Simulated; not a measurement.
# Rb$_{3}$Tl: what symmetry allows forces and stress to be

```
CELL_PARAMETERS angstrom
-3.10559 3.10559 6.30578
3.10559 -3.10559 6.30578
3.10559 3.10559 -6.30578
ATOMIC_POSITIONS crystal
Rb 0.31038 0.75000 0.56038
Rb 0.75000 0.25000 0.50000
Rb 0.50000 0.50000 0.00000
Tl 0.00000 0.00000 0.00000
```

Theory: DFT PBE, scalar-relativistic, plane waves, PAW.

Plane waves to 420 eV, a k mesh through Γ of 8×8×8 on the computed 4-atom cell and Gaussian smearing (0.10 eV); no spin polarisation.

This distorted cell has space group Cm, with 2 operations.

Without a calculation: in which directions can each atom feel a force?

A force must be left unchanged by every operation that keeps its atom in place, so it lies in the space that those operations leave fixed. Atoms that the group maps onto each other feel forces of one size.
```json
{"atom": "Rb1", "site symmetry": "m", "operations at the site": "2", "equivalent to atom": "1", "allowed force (Cartesian)": "in the plane normal to (1.00, 0.00, 0.00)"}
{"atom": "Rb2", "site symmetry": "m", "operations at the site": "2", "equivalent to atom": "2", "allowed force (Cartesian)": "in the plane normal to (1.00, 0.00, 0.00)"}
{"atom": "Rb3", "site symmetry": "m", "operations at the site": "2", "equivalent to atom": "3", "allowed force (Cartesian)": "in the plane normal to (1.00, 0.00, 0.00)"}
{"atom": "Tl4", "site symmetry": "m", "operations at the site": "2", "equivalent to atom": "4", "allowed force (Cartesian)": "in the plane normal to (1.00, 0.00, 0.00)"}
```

That leaves 8 independent force components of 12, tied by 2 conditions that the forces sum to zero, so 6 remain. A relaxation in this cell that keeps the symmetry moves the atoms in these directions alone.

And the stress tensor?

It must be invariant under the point group, which leaves 4 independent components: xz, xy vanish.

Do the computed values obey this?

Yes. Forces (eV/Å):
```
Rb1  0.000 -0.269  0.007
Rb2  0.000  0.174  0.001
Rb3  0.000  0.058 -0.026
Tl4  0.000  0.036  0.018
```

Stress (GPa, compression positive, xx yy zz yz xz xy): 0.06 -0.01 0.02 -0.19 0.00 0.00. The program imposes the same operations on density, forces and stress, so this confirms the analysis and is no independent test of the calculation.

Spin–orbit coupling is left out, which can shift energies with elements as heavy as these.

Cost: 1 run of about 1.8 core-minutes, on Arm Neoverse N1 (shared hosts).